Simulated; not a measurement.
Crystal: SbAs.

```
CELL_PARAMETERS angstrom
2.01275 1.16206 3.61233
-2.01275 1.16206 3.61233
0.00000 -2.32412 3.61233
ATOMIC_POSITIONS crystal
Sb 0.50000 0.50000 0.50000
As 0.00000 0.00000 0.00000
```

Measurements of this composition are mostly on another form, of space group No. 160.

Base run:

- Program: an electronic-structure code
- Functional: PBEsol
- Potentials or basis: all-electron LAPW, scalar-relativistic
- Cutoff: 205 eV (chosen from the basis error)
- Basis error allowed: 0.001 eV/atom
- k mesh: 8 × 8 × 8
- Occupations: gaussian, width 0.1 eV
- Spin: no spin polarisation

Its results: band gap on the k mesh none (metal or under the smearing width); pressure -4.2 GPa.

Task: The run is repeated on the same cell with these changes: functional from PBEsol to PBE. What comes out?

Result: Band gap on the k mesh none (metal or under the smearing width); pressure -1.2 GPa.

PBE binds less tightly than PBEsol, so the same cell stands under more pressure.

Wall-clock times with 2 atoms in the input: PBEsol single point, 16 s; PBE single point, 19 s. They ran on one thread of Arm Neoverse V1. Each time covers all that its run computed. The hosts were shared with other jobs. The program was a development build.
